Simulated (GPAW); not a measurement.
# PbO (Litharge) (P4/nmm) in GPAW: a series of runs

One crystal, PbO (Litharge), is run at these levels: PBE, LDA; tasks: single point.

All numbers are computed with GPAW 26.7.0; they aren't measurements. Logs are shortened: lines on timing, memory, paths and dates and some standing lists are left out, and cuts for length are marked. The log counts tension as positive stress, the text compression.

## Step 1: The structure

Symmetry: P4/nmm, No. 129, tetragonal system. The conventional cell has a = 3.990 Å, b = 3.990 Å, c = 5.010 Å, α = 90.00°, β = 90.00°, γ = 90.00°. Around Pb (site symmetry 4mm) lie 4 O at 2.33 Å. O (site symmetry -4m2) is surrounded by 4 Pb at 2.33 Å.

## Step 2: Single point, PBE

Input file run.py:

```python
from ase import Atoms
from ase.dft.bandgap import bandgap
from ase.io import write
from ase.units import GPa
from gpaw import GPAW, PW

atoms = Atoms(['Pb', 'Pb', 'O', 'O'],
              cell=[[3.99, 0.0, 0.0],
                    [0.0, 3.99, 0.0],
                    [0.0, 0.0, 5.01]],
              scaled_positions=[[0.5, 0.0, 0.76],
                                [0.0, 0.5, 0.24],
                                [0.5, 0.5, 0.0],
                                [0.0, 0.0, 0.0]],
              pbc=True)

calc = GPAW(mode=PW(800),
            xc='PBE',
            kpts={'size': (7, 7, 6), 'gamma': True},
            occupations={'name': 'methfessel-paxton', 'order': 0, 'width': 0.05},
            nbands=33,
            convergence={'density': 1e-05, 'energy': 1e-05},
            maxiter=150,
            txt='gpaw.txt')
atoms.calc = calc
energy = atoms.get_potential_energy()
forces = atoms.get_forces()
stress = atoms.get_stress()
calc.write('gs.gpw')
write('result.traj', atoms)
print(f'Energy: {energy:.6f} eV')
print('Forces (eV/A):')
print(forces.round(4))
print('Stress (GPa):', (stress / GPa).round(3))
print('Fermi level:', round(calc.get_fermi_level(), 4), 'eV')
print(f'Gap: {bandgap(calc)[0]:.4f} eV, direct: {bandgap(calc, direct=True)[0]:.4f} eV')
```

Potentials or basis: GPAW PAW data sets (gpaw-data 1.2.1), pw.

Started as:

```
$ OMP_NUM_THREADS=1 python run.py
```

gpaw.txt:

```text
__  _  _
 | _ |_)|_||  |
 |__||  | ||/\| - 26.7.0

Input parameters:
  mode=PW(ecut=800.0),
  convergence={'density': 1e-05, 'energy': 1e-05},
  kpts=MonkhorstPack(size=(7, 7, 6), gamma=True),
  maxiter=150,
  nbands=33,
  occupations=Occupations(name='methfessel-paxton', order=0, width=0.05),
  xc=XC(name='PBE')

Diagonalizing LCAO Hamiltonian
Converting LCAO to pw mode
   .---------.
  /|         |
 * |         |
 | |  Pb     |
 | |         |
 | |         |
 |Pb---------.
 |/    O    /
 O---------*

Atoms  # Å, Bohr magnetons
|   | symbol |        x |        y |        z |    initial magnetic moments |
|---|--------|----------|----------|----------|-----------------------------|
| 0 |     Pb | 1.995000 | 0.000000 | 3.807600 | ( 0.0000,  0.0000,  0.0000) |
| 1 |     Pb | 0.000000 | 1.995000 | 1.202400 | ( 0.0000,  0.0000,  0.0000) |
| 2 |      O | 1.995000 | 1.995000 | 0.000000 | ( 0.0000,  0.0000,  0.0000) |
| 3 |      O | 0.000000 | 0.000000 | 0.000000 | ( 0.0000,  0.0000,  0.0000) |

Unit cell  # Å
| periodic |        x |        y |        z |  lengths |    angles |
|----------|----------|----------|----------|----------|-----------|
|      yes | 3.990000 | 0.000000 | 0.000000 | 3.990000 | 90.000000 |
|      yes | 0.000000 | 3.990000 | 0.000000 | 3.990000 | 90.000000 |
|      yes | 0.000000 | 0.000000 | 5.010000 | 5.010000 | 90.000000 |

Number of symmetries: 8
Symmetry operations  # r_c * U_cc + t_c -> r_c
|   | kind |            matrix            |
|---|------|------------------------------|
| 0 |  E   |  1, 0, 0,  0, 1, 0,  0, 0, 1 |
| 1 |  σ   |  1, 0, 0,  0,-1, 0,  0, 0, 1 |
| 2 |  C2  |  0, 1, 0,  1, 0, 0,  0, 0,-1 |
| 3 |  S4  |  0, 1, 0, -1, 0, 0,  0, 0,-1 |
| 4 |  S4  |  0,-1, 0,  1, 0, 0,  0, 0,-1 |
| 5 |  C2  |  0,-1, 0, -1, 0, 0,  0, 0,-1 |
| 6 |  σ   | -1, 0, 0,  0, 1, 0,  0, 0, 1 |
| 7 |  C2  | -1, 0, 0,  0,-1, 0,  0, 0, 1 |

BZ-sampling:
  Number of BZ points: 294
  Number of IBZ points: 40

  Monkhorst-Pack size: [7, 7, 6]
  Monkhorst-Pack shift: [0.0, 0.0, 0.08333333333333333]

K-points  # in reciprocal-cell coordinates
|     |                                coordinates |     weight |
|-----|--------------------------------------------|------------|
|   0 | (  0.00000000,   0.00000000,   0.00000000) | 0.00340136 |
|   1 | (  0.00000000,   0.00000000,   0.16666667) | 0.00680272 |
|   2 | (  0.00000000,   0.00000000,   0.33333333) | 0.00680272 |
|   3 | (  0.00000000,   0.00000000,   0.50000000) | 0.00340136 |
|   4 | (  0.14285714,   0.00000000,   0.00000000) | 0.01360544 |
|   5 | (  0.14285714,   0.00000000,   0.16666667) | 0.02721088 |
|   6 | (  0.14285714,   0.00000000,   0.33333333) | 0.02721088 |
|   7 | (  0.14285714,   0.00000000,   0.50000000) | 0.01360544 |
|   8 | (  0.14285714,   0.14285714,   0.00000000) | 0.01360544 |
|   9 | (  0.14285714,   0.14285714,   0.16666667) | 0.02721088 |
| ... |                                            |            |
|  39 | (  0.42857143,   0.42857143,   0.50000000) | 0.01360544 |

Plane wave coefficients: 4123
Cutoff: 800.0 eV

Spin-components: 1 (collinear spins)
Bands:           33
Projectors:      22
Spin-degeneracy: 2
Datatype:        complex128

Parallelization:
  kpt:    1
  domain: 1
  band:   1

Density:
  Valence electrons: 40.0
  Components: 1
  Grid points: [27 27 35]
  Charge: 0.0  # |e|

Potential:
  Grid points: [27 27 35]

species:
  Pb:
    name:    Lead
    Z:       82.0
    valence: 14
    core:    68
    charge:  0.0  # [|e|]
    compensation charges:
      type: gauss
      rc: 0.38  # [Å]
      lmax: 2
    cutoffs:
      filter: 2.36  # [Å]
      core: 2.43  # [Å]
    projectors
    | kind |    occ | energy [eV] | rcut [Å] |
    |------|--------|-------------|----------|
    |   6s |  2.000 |     -11.969 |    1.259 |
    |   6p |  2.000 |      -3.506 |    1.275 |
    |   5d | 10.000 |     -21.211 |    1.217 |
    |    s |        |      15.243 |    1.259 |
    |    p |        |      23.705 |    1.275 |
    |    d |        |       6.001 |    1.217 |

    Using partial waves for Pb as LCAO basis

  O:
    name:    Oxygen
    Z:       8.0
    valence: 6
    core:    2
    charge:  0.0  # [|e|]
    compensation charges:
      type: gauss
      rc: 0.21  # [Å]
      lmax: 2
    cutoffs:
      filter: 1.17  # [Å]
      core: 0.83  # [Å]
    projectors
    | kind |    occ | energy [eV] | rcut [Å] |
    |------|--------|-------------|----------|
    |   2s |  2.000 |     -23.961 |    0.688 |
    |   2p |  4.000 |      -9.029 |    0.598 |
    |    s |        |       3.251 |    0.688 |
    |    p |        |      18.182 |    0.598 |
    |    d |        |       0.000 |    0.619 |

    Using partial waves for O as LCAO basis

Reference energy: -1138630.631331  # eV

eigensolver:
  PPCG
  Converge bands: occupied
  niter=2

density mixing:
  MSR1-Mixer
  Pratt-step length: 0.05
  Maximum mixing coefficient: 0.75
  Old densities: 10
  SVD Regularization: 0.005
  Good broyden scale: 1.0
  Trust region scale: 1.0
  Backstep threshold: 4.0
  History deletion threshold: 6.0
  Fourier metric: weight=20.0, sigma=0.015

occupation numbers:
  Methfessel-Paxton:
    width: 0.0500  # eV
    order: 0

poisson solver:
  ecut: 6400.0  # eV

xc functional:
  name: PBE with 2 nearest neighbor stencil

convergence criteria:
- Maximum integral of absolute [dens]ity change: 1e-05 electrons / valence electron
- Maximum [total energy] change in last 3 cyles: 1e-05 eV / valence electron
- Maximum integral of absolute [eigenst]ate change: 4e-08 eV^2 / valence electron
maximum number of iterations: 150

SCF iterations
|iter     | |      energy | eigst |  dens |
|---------|-|-------------|-------|-------|
|iter:   1| |  -26.535261 | +0.10 |       |
|iter:   2| |  -25.139336 | -1.20 | -0.97 |
|iter:   3| |  -22.447064 | -0.66 | -1.03 |
|iter:   4| |  -22.418015 | -2.66 | -1.50 |
|iter:   5| |  -22.416394 | -2.61 | -1.71 |
|iter:   6| |  -22.416599 | -3.65 | -2.52 |
|iter:   7| |  -22.416799 | -4.83 | -2.97 |
|iter:   8| |  -22.416791c| -5.35 | -3.56 |
|iter:   9| |  -22.416786c| -6.34 | -3.88 |
|iter:  10| |  -22.416786c| -7.48c| -4.39 |
|iter:  11| |  -22.416786c| -7.52c| -4.65 |
|iter:  12| |  -22.416786c| -7.92c| -5.40c|

Converged in 12 steps
Energy contributions relative to reference atoms: (reference = -1138630.631331)

Energy contributions:
  Kinetic:          43.960771
  Coulomb:         -43.001474
  Zero:              0.196897
  External:          0.000000
  Xc:              -23.572980
  Entropy:          -0.000000
  Spinorbit:         0.000000
  ----------------------------
  Free energy:     -22.416786
  Extrapolated:    -22.416786

dipole moment: (-27.945499, -27.945499, -28.171526)  # |e|*Ang

Fermi level: 5.841
Eigenvalues  # (at kpt = [0.000, 0.000, 0.000])
| band index |      eig [eV] | occ [0-2] |
|------------|---------------|-----------|
|          0 |       -12.642 |     2.000 |
|        ... |               |           |
|         12 |        -1.460 |     2.000 |
|         13 |        -1.069 |     2.000 |
|         14 |         1.417 |     2.000 |
|         15 |         1.417 |     2.000 |
|         16 |         3.936 |     2.000 |
|         17 |         4.010 |     2.000 |
|         18 |         4.010 |     2.000 |
|         19 |         5.630 |     2.000 |
|         20 |         8.024 |     0.000 |
|         21 |        11.144 |     0.000 |
|         22 |        11.144 |     0.000 |
|         23 |        11.176 |     0.000 |
|         24 |        12.203 |     0.000 |
|         25 |        12.203 |     0.000 |
|         26 |        13.083 |     0.000 |
|         27 |        13.667 |     0.000 |
|        ... |               |           |
|         32 |        21.697 |     0.000 |

Gap: 1.386 eV
Transition (v -> c):
  (s=0, k=0, n=19, [0.00, 0.00, 0.00]) -> (s=0, k=36, n=20, [0.43, 0.43, 0.00])
Direct/indirect transitions are different
Direct gap: 2.359 eV
Transition at: (s=0, k=1, n=19, [0.00, 0.00, 0.17])

Forces  # eV/Ang
|       x |       y |        z |
|---------|---------|----------|
| 0.00000 | 0.00000 |  0.08071 |  # Pb   0
| 0.00000 | 0.00000 | -0.08071 |  # Pb   1
| 0.00000 | 0.00000 |  0.00000 |  # O    2
| 0.00000 | 0.00000 |  0.00000 |  # O    3

Stress tensor  # eV/Ang^3
|         x |         y |         z |
|-----------|-----------|-----------|
| -0.015744 |  0.000000 |  0.000000 |
|  0.000000 | -0.015744 |  0.000000 |
|  0.000000 |  0.000000 | -0.010826 |

# Writing to gs.gpw (mode='')
```

Run time: 57 s. Hardware: 1 thread of Intel Xeon 6975P-C (Granite Rapids), shared host; peak memory 0.29 GiB.

What came out:

```yaml
Free_energy: -22.4168 eV
Pressure: 2.3 GPa
Largest_force: 0.081 eV/Å
Band_gap_on_the_k_mesh: 1.39 eV, indirect (least direct gap 2.36 eV)
```

Forces in eV/Å, atoms in the order of the input:
```
Pb   0.000  0.000  0.081
Pb   0.000  0.000 -0.081
O    0.000  0.000  0.000
O    0.000  0.000  0.000
```

Stress tensor (GPa, compression positive):
```
2.52 0.00 0.00
0.00 2.52 0.00
0.00 0.00 1.73
```

Levels at points of the mesh, in eV from the valence-band top:
```csv
k point,band 17,band 18,band 19,band 20,band 21,band 22,band 23,band 24
"(0.00, 0.00, 0.00)",-1.69,-1.62,-1.62,0.00,2.39,5.51,5.51,5.55
"(0.00, 0.00, 0.50)",-1.73,-1.65,-1.65,-0.97,2.03,3.90,3.90,4.20
```

Caveat: spin-orbit coupling is left out, which as a rule narrows the gap of such compounds by several tenths of an eV; an odd mesh through Γ misses points on the zone boundary, where band edges often lie.

[end of part 1 of 2]
